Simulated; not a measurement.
Single points with r2SCAN, PAW, spin-restricted, at the geometries given.

Task: Rank them by pressure, from most stretched to most compressed.
A.
Te (500 eV, 12×12×12 mesh on the cell that ran, as a rule the primitive one, fermi-dirac 0.1 eV)
```cif
data_structure
_symmetry_space_group_name_H-M 'I4/mmm'
_symmetry_Int_Tables_number 139
_cell_length_a 4.2926
_cell_length_b 4.2926
_cell_length_c 3.5413
_cell_angle_alpha 90.000
_cell_angle_beta 90.000
_cell_angle_gamma 90.000
_cell_volume 65.25
loop_
_atom_site_label
_atom_site_type_symbol
_atom_site_symmetry_multiplicity
_atom_site_Wyckoff_symbol
_atom_site_fract_x
_atom_site_fract_y
_atom_site_fract_z
_atom_site_occupancy
Te1 Te 2 a 0.00000 0.00000 0.00000 1
```
B.
W (500 eV, 15×15×15 mesh on the cell that ran, as a rule the primitive one, fermi-dirac 0.1 eV)
```cif
data_structure
_symmetry_space_group_name_H-M 'Im-3m'
_symmetry_Int_Tables_number 229
_cell_length_a 3.2035
_cell_length_b 3.2035
_cell_length_c 3.2035
_cell_angle_alpha 90.000
_cell_angle_beta 90.000
_cell_angle_gamma 90.000
_cell_volume 32.88
loop_
_atom_site_label
_atom_site_type_symbol
_atom_site_symmetry_multiplicity
_atom_site_Wyckoff_symbol
_atom_site_fract_x
_atom_site_fract_y
_atom_site_fract_z
_atom_site_occupancy
W1 W 2 a 0.00000 0.00000 0.00000 1
```
C.
CaSn3 (500 eV, 7×7×7 mesh on the cell that ran, as a rule the primitive one, fermi-dirac 0.0538 eV)
```
Ca Sn
1.0
     4.63200    0.00000    0.00000
     0.00000    4.63200    0.00000
     0.00000    0.00000    4.63200
Ca Sn
1 3
Direct
  0.00000 0.00000 0.00000
  0.00000 0.50000 0.50000
  0.50000 0.00000 0.50000
  0.50000 0.50000 0.00000
```

Result: B (-9.8 GPa), A (-5.0 GPa), C (3.9 GPa).

Origins: W, a database entry at a rescaled volume; Te, a known structure type with other elements, at an estimated volume; CaSn3, a known structure type with other elements, at an estimated volume.

Cost: 3 timed runs behind this needed 11 to 63 s of wall time each, on one thread (processor not recorded). The program was a development build.
